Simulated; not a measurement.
## Field gradients of KBaYSi2O7 from run to run

Cell of run 1: a computed structure from the Materials Project (it need not be an observed phase), taken as it stands.

Space group P2_1/c (No. 14); a = 9.8855, b = 5.7873, c = 14.4049 Å, β = 117.00°.

```
site  Wyckoff  site symmetry       x       y       z
   K       4e              1  0.9935  0.7639  0.3617
  Ba       4e              1  0.4651  0.2690  0.3283
   Y       4e              1  0.2605  0.2405  0.0212
Si13       4e              1  0.6735  0.2283  0.6214
Si14       4e              1  0.1711  0.7450  0.6461
 O21       4e              1  0.7419  0.9993  0.8491
 O22       4e              1  0.5196  0.2423  0.6380
 O23       4e              1  0.2989  0.4650  0.9079
 O24       4e              1  0.9912  0.7603  0.0645
 O28       4e              1  0.1781  0.7969  0.7637
 O29       4e              1  0.3232  0.5805  0.4606
 O35       4e              1  0.7365  0.4616  0.8731
```

One atom of each set is listed.

All runs are DFT with the program (plane waves and PAW, scalar-relativistic unless spin–orbit coupling is named, Γ-centred meshes, Fermi–Dirac smearing where given) in this cell.

Run 1: PBE, atoms as given; 420 eV, 3×4×2 k-points, smearing 0.02 eV.
Run 2: r2SCAN, atoms as given; 500 eV, 3×4×2 k-points, smearing 0.02 eV.
Run 3: PBE, gradients read without the response of the cores, atoms as given; 420 eV, 3×4×2 k-points, smearing 0.02 eV.

```csv
run,Ba V_zz (η),Si14 V_zz (η),O23 V_zz (η),O24 V_zz (η),O28 V_zz (η)
1,-6.69 (0.30),2.53 (0.36),4.54 (0.10),4.83 (0.16),7.03 (0.51)
2,?,?,?,?,?
3,-6.56 (0.30),2.35 (0.36),4.70 (0.10),5.00 (0.16),7.24 (0.51)
```

V_zz in 10²¹ V/m²; 5 of the 12 sets of like atoms are followed.

Q: Estimate the row of run 2.

A: Ba: -7.07 (0.31); Si14: 2.58 (0.37); O23: 4.45 (0.02); O24: 4.66 (0.18); O28: 6.95 (0.51). It lies nearest to run 1, from whose tensors on these sites it differs by 0.39 at most (largest principal value of the difference, on Ba). Taken one at a time, the functional (r2SCAN with its higher cutoff) moves the tensors on these sites by up to 0.39 (largest principal value of the change, on Ba), the response of the cores by 0.21 (O28).

Without spin–orbit coupling (the program notes it for Ba and Y) the gradients can shift by some per cent, and by up to a factor of two, as the program warns. In run 2 the atoms aren't at the calculated equilibrium (largest force 0.43 eV/Å).

Run times: 3 timed runs behind this (inputs of 48 atoms) needed 2.2 to 3.8 min of wall time each, on one thread of Intel Xeon 6975P-C (Granite Rapids). Launch command: `dft run input.yaml --threads 1 --pin off --max-ram 3072MiB --backend cpu --events-out ev --progress --plain --runs-dir out`. The hosts were shared with other jobs. The program was a development build.
